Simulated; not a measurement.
**Relaxation of CaPb₃**

Theory: DFT r2SCAN, scalar-relativistic, plane waves, PAW. (500 eV cutoff, 10×10×10 k-mesh, Gaussian smearing of 0.10 eV, no spin polarisation)

What was changed: relaxed at 20 GPa.

Spin–orbit coupling is left out, which can shift energies with elements as heavy as these.

Other phases may be more stable at this pressure.

Command:

```bash
dft run input.yaml --threads 1 --pin off --max-ram 2560MiB --backend cpu --events-out ev --progress --plain --runs-dir out
```

Input:

```yaml
crystal:
  lattice:
    - [4.5322805106, 0.0, 0.0]
    - [0.0, 4.5322805106, 0.0]
    - [0.0, 0.0, 4.5322805106]
  atoms:
    - { symbol: Ca, position: [0.0, 0.0, 0.0] }
    - { symbol: Pb, position: [0.0, 0.5, 0.5] }
    - { symbol: Pb, position: [0.5, 0.0, 0.5] }
    - { symbol: Pb, position: [0.5, 0.5, 0.0] }
basis:
  ecutwfc: 500
kpoints:
  mp_grid: { grid: [10, 10, 10] }
hamiltonian:
  xc: r2scan
scf:
  occupations: { method: gaussian, width: 0.1 }
output:
  forces: true
  stress: true
  eigenvalues: true
relax:
  adjacent_minimum: "off"
  f_tol: 0.008
  max_steps: 50
  cell: { stress_tol: 0.08, p_target: 20.0 }
```

F is the free energy. Steps run on the plane waves of an earlier cell, but the last one, and at times one on the way, on a freshly chosen basis, so a repeated geometry can differ a little in energy. The relaxation lowers the enthalpy F + PV at the target pressure, so F itself can rise.

At step 2 F + PV rises: a step can overshoot before the optimiser corrects it.

Steps:

| step | F − F(1) (eV) | largest force component (eV/Å) | V (Å³/atom) | P (GPa) |
| --- | --- | --- | --- | --- |
| 1 | 0.0000 | 0.000 | 23.275 | 17.79 |
| 2 | 0.6485 | 0.000 | 22.043 | 24.70 |
| 3 | 0.1919 | 0.000 | 22.866 | 19.88 |
| 4 | 0.2034 | 0.000 | 22.843 | 20.00 |
| 5 | 0.2035 | 0.000 | 22.843 | 20.00 |

Relaxed structure:

```cif
data_structure
_symmetry_space_group_name_H-M 'P 1'
_symmetry_Int_Tables_number 1
_cell_length_a 4.5041
_cell_length_b 4.5041
_cell_length_c 4.5041
_cell_angle_alpha 90.000
_cell_angle_beta 90.000
_cell_angle_gamma 90.000
_cell_volume 91.37
loop_
_atom_site_label
_atom_site_type_symbol
_atom_site_fract_x
_atom_site_fract_y
_atom_site_fract_z
_atom_site_occupancy
Ca1 Ca 0.00000 0.00000 0.00000 1
Pb1 Pb 0.00000 0.50000 0.50000 1
Pb2 Pb 0.50000 0.00000 0.50000 1
Pb3 Pb 0.50000 0.50000 0.00000 1
```

The structure is cubic, space group Pm-3m (No. 221). The conventional cell has a = 4.504 Å, b = 4.504 Å, c = 4.504 Å, α = 90.00°, β = 90.00°, γ = 90.00°. Around Ca (site symmetry m-3m) lie 12 Pb at 3.18 Å. Pb (site symmetry 4/mmm) has 4 Ca at 3.18 Å and 8 Pb at 3.18 Å as nearest neighbours.

The run converged. It took 100 s on 1 thread of Intel(R) Xeon(R) Platinum 8259CL CPU @ 2.50GHz (Skylake/Cascade Lake), on a shared host, peak memory 0.72 GiB.